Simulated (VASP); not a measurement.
Runs of VASP 6.6.1 on CaCl2. It takes space group P4_2/mnm (No. 136, tetragonal). Conventional cell: a = 6.405 Å, b = 6.405 Å, c = 4.184 Å, α = 90.00°, β = 90.00°, γ = 90.00°. Ca (site symmetry mmm) is surrounded by 6 Cl at 2.75 Å. Cl (site symmetry m2m) has 3 Ca at 2.75 Å as nearest neighbours. The cell comes from a database or a generator and needn't be the stable form of this composition.

| task | level | cell | cutoff (eV) | smearing | gap on the mesh (eV) | pressure (GPa) | relaxed volume (Å³/atom) | largest force (eV/Å) |
| --- | --- | --- | --- | --- | --- | --- | --- | --- |
| relaxation of cell and atoms | RPBE+D3 | relaxed | 600 | fermi-dirac 0.05 eV | 5.52 | 0.0 | 29.28 | 0.01 |
| relaxation of cell and atoms | PBEsol+rVV10 | relaxed | 600 | fermi-dirac 0.05 eV | 5.25 | 0.0 | (b) | - |
| relaxation of cell and atoms | PBEsol+D4 | relaxed | 600 | fermi-dirac 0.05 eV | 5.27 | 0.0 | 27.33 | 0.02 |
| relaxation of cell and atoms | revPBE+D3(BJ) | relaxed | 600 | fermi-dirac 0.05 eV | 5.51 | 0.0 | 28.24 | 0.01 |
| single point | PBE | as given | 520 | gaussian 0.014 eV | (c) | (a) | - | 0.01 |

Alike in all rows: potentials or basis VASP PAW PBE potentials, release 64 (Ca_sv, Cl); no spin polarisation; k mesh 4 × 4 × 7.

**Question.** Estimate the missing entries.

**Answer.** (a) 0.7; (b) 27.59; (c) 5.36.

Caveats: an odd mesh through Γ misses points on the zone boundary, where band edges often lie; the PAW data sets were made with another functional, which shifts forces and pressure a little (some runs).

Timing: 5 timed runs behind this (inputs of 6 atoms) took 92 s to 16 min of wall time each (median 6.4 min), on one MPI rank of Intel Xeon 6975P-C (Granite Rapids). Of these: PBE single point, 92 s; PBEsol+D4 cell relaxation, 6.3 min; revPBE+D3(BJ) cell relaxation, 6.4 min; RPBE+D3 cell relaxation, 9.1 min. Launch command: `mpirun -np 1 vasp_std > vasp.out`. The times give a sense of scale, and aren't a controlled comparison. The hosts were shared, so the times are rough.
